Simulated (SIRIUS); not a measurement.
# GaSe under changes of volume

One of the cells (27.382 Å³/atom); the others are scaled copies at fixed shape and fractional positions:

```
CELL_PARAMETERS angstrom
1.89959 1.09673 8.76235
-1.89959 1.09673 8.76235
0.00000 -2.19346 8.76235
ATOMIC_POSITIONS crystal
Se 0.57597 0.57597 0.57597
Se 0.75767 0.75767 0.75767
Ga 0.95354 0.95354 0.95354
Ga 0.04681 0.04681 0.04681
```

Measurements of this composition are mostly on another form, of space group No. 187.

```yaml
Program: SIRIUS 7.12.0
Functional: PBEsol
Potentials_or_basis: all-electron FP-LAPW
Cutoff: 194 eV
Basis: apw+lo standard
k_mesh: 8 × 8 × 8
Occupations: fermi-dirac, width 0.05 eV
Spin: no spin polarisation
```

```csv
volume (Å³/atom),energy over the lowest point (meV/atom),gap on the mesh (eV)
25.235,?,?
25.772,3.60,1.44
26.308,0.00,1.34
27.382,3.60,1.18
27.919,10.30,1.10
28.456,19.72,1.03
```

Problem. What does the run at 25.235 Å³/atom give?

Solution. Energy over the lowest point 11.66 meV/atom; gap on the mesh 1.53 eV.

Worked out: A Birch-Murnaghan fit of order 3 (a polynomial in V^(-2/3)) to the other rows has its minimum at 26.56 Å³/atom with B0 = V·E''(V) = 53 GPa and B' = 3.7 at fixed shape and positions, which overstates the stiffness. It gives 11.35 meV/atom at 25.235 Å³/atom, against the run's 11.66. A straight line through the other rows of the gap, of slope -4.12 eV per unit of ln V (its deformation potential), extrapolates to 1.52 eV, against the run's 1.53.

Energies are extrapolated to zero smearing.

A mesh can miss the band edges. Spin-orbit coupling on Ga, Se is left out.

Timing: 6 timed runs behind this (PBEsol equation of state; inputs of 4 atoms) took 6.2 to 8 min of wall time each (median 6.7 min), on 2 threads of Arm Neoverse V2. The hosts were shared with other jobs, which can slow a run.
